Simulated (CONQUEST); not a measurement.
GaN:

```xyz
8
Lattice="3.1800 0.0000 0.0000 0.0000 5.1660 0.0000 0.0000 0.0000 5.5079" Properties=species:S:1:pos:R:3 pbc="T T T"
Ga    0.0000    2.5830    1.8360
Ga    1.5900    2.5830    4.5899
Ga    0.0000    0.0000    3.6719
Ga    1.5900    0.0000    0.9180
N     0.0000    4.5203    1.8360
N     1.5900    4.5203    4.5899
N     0.0000    1.9373    3.6719
N     1.5900    1.9373    0.9180
```

- Program: CONQUEST 1.3
- Task: single point
- Functional: PBE
- Potentials or basis: PseudoDojo NC PBE, SZ, grid cutoff 150 Ha
- k mesh: 5 × 4 × 3
- Occupations: fermi-dirac, width 0.05 eV
- Spin: no spin polarisation

On this cell: pressure 18.1 GPa; largest force 0.126 eV/Å; band gap on the k mesh 2.06 eV.

The same run follows on a disturbed copy (atoms moved at random, drawn with an rms of 0.05 Å):

```
CELL_PARAMETERS angstrom
3.18000 0.00000 0.00000
0.00000 5.16600 0.00000
0.00000 0.00000 5.50792
ATOMIC_POSITIONS crystal
Ga 0.49878 0.49895 0.83897
Ga 0.99878 0.49895 0.33897
Ga 0.49673 0.01059 0.17300
Ga 0.99673 0.01059 0.67300
N 0.00742 0.87619 0.33512
N 0.50742 0.87619 0.83512
N 0.48583 0.37421 0.16710
N 0.98583 0.37421 0.66710
```

Task: What does the disturbed cell give?

Result: The energy moves by +22.3 meV/atom; pressure 18.8 GPa; largest force 1.940 eV/Å; band gap on the k mesh 1.91 eV.

Forces on the atoms (eV/Å):
```
Ga  -0.562  0.707 -0.439
Ga  -0.562  0.707 -0.439
Ga   0.523 -1.827 -0.391
Ga   0.523 -1.827 -0.391
N   -0.589  0.220  0.397
N   -0.589  0.220  0.397
N    0.622  0.906  0.445
N    0.622  0.906  0.445
```

Stress tensor (GPa, compression positive):
```
16.15 -0.16 -3.14
-0.16 24.15 -1.61
-3.14 -1.61 16.14
```

Caveats: the atomic basis is small; the box holds several primitive cells, so bands are folded and the points are those of the box's own zone; the basis of atomic orbitals isn't converged, which shifts pressures, moduli and gaps; so large a pressure means that the cell lies far from this level's equilibrium, or that cutoff or potentials fall short (some runs).

Time and hardware: of two timed runs behind this (PBE single point), the shorter took 31 s of wall time and the longer 33 s, on one thread of Intel Xeon Platinum 8488C (Sapphire Rapids). Launch command: `Conquest`. The hosts were shared with other jobs.
